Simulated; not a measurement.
**I: the effect of functional**

Crystal: I.

```xyz
4
Lattice="3.6350 -2.3950 0.0000 3.6350 2.3950 0.0000 0.0000 0.0000 9.7934" Properties=species:S:1:pos:R:3 pbc="T T T"
I     3.6350   -0.7152    3.7646
I     3.6350    1.6799    1.1321
I     3.6350    0.7152    6.0288
I     3.6350   -1.6799    8.6613
```

Alike in all runs:

* Program: an electronic-structure code
* Task: band structure
* Potentials or basis: all-electron LAPW, scalar-relativistic
* Cutoff: 253 eV (chosen from the basis error)
* Basis error allowed: 0.002 eV/atom
* k mesh: 7 × 7 × 3
* Occupations: fermi-dirac, width 0.05 eV
* Spin: no spin polarisation

| functional | gap on the mesh (eV) | pressure (GPa) | largest force (eV/Å) |
| --- | --- | --- | --- |
| LDA | 1.24 | -0.9 | 0.72 |
| PBEsol | 1.29 | 0.1 | 0.76 |
| r2SCAN | ? | ? | ? |

**Question.** What does the run with functional r2SCAN give?

**Answer.** gap on the mesh 1.60 eV; pressure 1.2 GPa; largest force 0.63 eV/Å.

Caveats: spin-orbit coupling is left out, which moves the levels of the heavy elements.

A k mesh can miss the band edges.

Runs at the PBE level aren't shown here.

Wall times with 4 atoms in the input: LDA band structure, 37 s; PBEsol band structure, 38 s; r2SCAN band structure, 41 s. They ran on 2 threads of Intel Xeon Platinum 8259CL (Skylake/Cascade Lake). The times give a sense of scale, and aren't a controlled comparison. The hosts were shared, and the program was a development build.
